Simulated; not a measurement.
## Al: checking an input

System: Al, a measured crystal structure (space group Fm-3m); the cell holds 1 atom. Source: COD entry 9012955; the sample's temperature and pressure aren't taken into account, and it need not be the stable phase.

Computed with DFT, r2SCAN, PAW, plane waves, scalar-relativistic (development build ahead of 0.2.0).

```yaml
crystal:
  lattice:
    - [0.0, 2.0203, 2.0203]
    - [2.0203, 0.0, 2.0203]
    - [2.0203, 2.0203, 0.0]
  atoms:
    - { symbol: Al, position: [0.0, 0.0, 0.0] }
hamiltonian:
  xc: r2scan
  pseudopotentials: { kind: paw }
basis:
  ecutwfc: 500
kpoints:
  mp_grid: { grid: [0, 4, 4] }
scf:
  occupations: { method: fermi_dirac, width: 0.05 }
  lower_state_search: "off"
output:
  forces: true
  stress: true
```

The run was started with:
```sh
dft run input.yaml --threads 2 --pin off --max-ram 5120MiB --backend cpu --events-out ev --progress --plain --runs-dir out
```

Machine: 2 threads of Intel(R) Xeon(R) Platinum 8488C (Sapphire Rapids) (shared host).

Task: Does the program run this input?

Result: No, it refuses it: invalid value for `kpoints.mp_grid.grid`: each dimension must be in 1..=255

Task: What has to change?

Result: The fault: mesh with a zero. Each direction needs at least one point. Without it the same cell converges in 6 iterations, with no gap on the k-mesh.
